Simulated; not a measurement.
## AgBr with a Ag vacancy — gradients around a point defect

Defect: a Ag vacancy, cell charge -1, 31 atoms; a supercell of AgBr (space group P2_1/m) built from an entry of the Crystallography Open Database (COD) (listed for 9.0 GPa), with all atoms left at the host's positions.

```yaml
crystal:
  lattice:
    - [7.58200, 0.00000, 0.00000]
    - [0.00000, 7.96800, 0.00000]
    - [-1.34911, 0.00000, 10.90889]
  atoms:
    - { symbol: Ag, position: [0.08050, 0.12500, 0.60800] }
    - { symbol: Ag, position: [0.08050, 0.62500, 0.10800] }
    - { symbol: Ag, position: [0.08050, 0.62500, 0.60800] }
    - { symbol: Ag, position: [0.58050, 0.12500, 0.10800] }
    - { symbol: Ag, position: [0.58050, 0.12500, 0.60800] }
    - { symbol: Ag, position: [0.58050, 0.62500, 0.10800] }
    - { symbol: Ag, position: [0.58050, 0.62500, 0.60800] }
    - { symbol: Ag, position: [0.41950, 0.37500, 0.39200] }
    - { symbol: Ag, position: [0.41950, 0.37500, 0.89200] }
    - { symbol: Ag, position: [0.41950, 0.87500, 0.39200] }
    - { symbol: Ag, position: [0.41950, 0.87500, 0.89200] }
    - { symbol: Ag, position: [0.91950, 0.37500, 0.39200] }
    - { symbol: Ag, position: [0.91950, 0.37500, 0.89200] }
    - { symbol: Ag, position: [0.91950, 0.87500, 0.39200] }
    - { symbol: Ag, position: [0.91950, 0.87500, 0.89200] }
    - { symbol: Br, position: [0.14550, 0.12500, 0.34450] }
    - { symbol: Br, position: [0.14550, 0.12500, 0.84450] }
    - { symbol: Br, position: [0.14550, 0.62500, 0.34450] }
    - { symbol: Br, position: [0.14550, 0.62500, 0.84450] }
    - { symbol: Br, position: [0.64550, 0.12500, 0.34450] }
    - { symbol: Br, position: [0.64550, 0.12500, 0.84450] }
    - { symbol: Br, position: [0.64550, 0.62500, 0.34450] }
    - { symbol: Br, position: [0.64550, 0.62500, 0.84450] }
    - { symbol: Br, position: [0.35450, 0.37500, 0.15550] }
    - { symbol: Br, position: [0.35450, 0.37500, 0.65550] }
    - { symbol: Br, position: [0.35450, 0.87500, 0.15550] }
    - { symbol: Br, position: [0.35450, 0.87500, 0.65550] }
    - { symbol: Br, position: [0.85450, 0.37500, 0.15550] }
    - { symbol: Br, position: [0.85450, 0.37500, 0.65550] }
    - { symbol: Br, position: [0.85450, 0.87500, 0.15550] }
    - { symbol: Br, position: [0.85450, 0.87500, 0.65550] }
```

Atoms are numbered from 1 in the order listed; like atoms form one site, named after its first atom.

The vacancy sits at fractional position (0.0805, 0.1250, 0.1080).

Computed with an electronic-structure code: DFT, PBE, plane waves and PAW, scalar-relativistic, 420 eV cutoff, Γ-centred 3×3×2 k-points, Fermi–Dirac smearing 0.01 eV, cell charge -1.

V_zz is the principal component of the electric field gradient with the largest magnitude, η = (V_xx − V_yy)/V_zz and C_Q = eQV_zz/h.

Moments used: Q(79Br) = 308.7 mb. A dash for C_Q marks nuclei without such a moment.

(1) What gradients do the nuclei at and around the defect feel?

## Answers

(1) The run is not spin-polarised.

```json
{"site": "Br16", "atoms alike": "1", "distance (Å)": "2.59", "to the next image (Å)": "7.84", "V_zz (10²¹ V/m²)": "-12.15", "η": "0.33", "C_Q (MHz)": "-90.7"}
{"site": "Br28", "atoms alike": "2", "distance (Å)": "2.72", "to the next image (Å)": "6.16", "V_zz (10²¹ V/m²)": "-14.33", "η": "0.92", "C_Q (MHz)": "-107"}
{"site": "Br24", "atoms alike": "2", "distance (Å)": "2.88", "to the next image (Å)": "5.94", "V_zz (10²¹ V/m²)": "-15.27", "η": "0.86", "C_Q (MHz)": "-114"}
{"site": "Br17", "atoms alike": "1", "distance (Å)": "3.00", "to the next image (Å)": "7.32", "V_zz (10²¹ V/m²)": "-4.27", "η": "0.98", "C_Q (MHz)": "-31.9"}
{"site": "Ag13", "atoms alike": "2", "distance (Å)": "3.22", "to the next image (Å)": "6.49", "V_zz (10²¹ V/m²)": "1.29", "η": "0.36", "C_Q (MHz)": "–"}
{"site": "Ag4", "atoms alike": "1", "distance (Å)": "3.79", "to the next image (Å)": "3.79", "V_zz (10²¹ V/m²)": "1.67", "η": "0.33", "C_Q (MHz)": "–"}
{"site": "Ag2", "atoms alike": "1", "distance (Å)": "3.98", "to the next image (Å)": "3.98", "V_zz (10²¹ V/m²)": "1.82", "η": "0.83", "C_Q (MHz)": "–"}
{"site": "Ag12", "atoms alike": "2", "distance (Å)": "4.02", "to the next image (Å)": "6.92", "V_zz (10²¹ V/m²)": "1.04", "η": "0.81", "C_Q (MHz)": "–"}
{"site": "Br21", "atoms alike": "1", "distance (Å)": "4.11", "to the next image (Å)": "5.46", "V_zz (10²¹ V/m²)": "8.36", "η": "0.91", "C_Q (MHz)": "62.4"}
{"site": "Ag9", "atoms alike": "2", "distance (Å)": "4.21", "to the next image (Å)": "5.64", "V_zz (10²¹ V/m²)": "1.09", "η": "0.20", "C_Q (MHz)": "–"}
{"site": "Ag8", "atoms alike": "2", "distance (Å)": "4.28", "to the next image (Å)": "6.53", "V_zz (10²¹ V/m²)": "0.93", "η": "0.86", "C_Q (MHz)": "–"}
{"site": "Br20", "atoms alike": "1", "distance (Å)": "4.44", "to the next image (Å)": "4.73", "V_zz (10²¹ V/m²)": "9.29", "η": "0.83", "C_Q (MHz)": "69.3"}
{"site": "Br22", "atoms alike": "1", "distance (Å)": "5.97", "to the next image (Å)": "5.97", "V_zz (10²¹ V/m²)": "9.00", "η": "0.80", "C_Q (MHz)": "67.2"}
{"site": "Ag7", "atoms alike": "1", "distance (Å)": "7.44", "to the next image (Å)": "7.44", "V_zz (10²¹ V/m²)": "1.03", "η": "0.06", "C_Q (MHz)": "–"}
```

The nearest sites are listed, then the nearest (where missing) and the farthest of each element: 14 of 23 sites, with |V_zz| up to 9.63 on the others.

In the pure host the sites of Ag and Br aren't cubic and carry a gradient already, which isn't given here, so their values aren't the defect's effect alone.

Forces reach 2.0 eV/Å even beyond 5.5 Å from the defect, so the host's positions may themselves be off equilibrium. The defect repeats with the cell of 31 atoms, so it feels its images. Ag4, Ag2, Br20, Br22 and Ag7 lie about as near to a second image as to the first, so V_zz and η there (zeros too) aren't those beside a lone defect. A uniform background compensates the cell's charge. Without spin–orbit coupling (the program notes it for Ag) the gradients can shift by some per cent, and by up to a factor of two as the program warns. With a gap of 0.6 eV on this mesh, small gradients can still move by 0.1 × 10²¹ V/m² or more as the k-mesh gets denser. The cell keeps the host's lattice, and with the defect in it the PBE pressure is 11 GPa (in a charged cell this depends on the convention for the mean potential). The neighbours have not yet relaxed around the defect (largest force 2.0 eV/Å), and relaxing can change the values around it severalfold. Where η is near 1 the sign of V_zz means little.

The run took 67 s of wall time (4.2 min of CPU time) and 3.3 GiB at its peak, on 4 threads of Arm Neoverse V1 (aarch64; 8 cores open to the job, memory cap 8.0 GiB, no GPU), a shared host with a load of 0.1 a core.
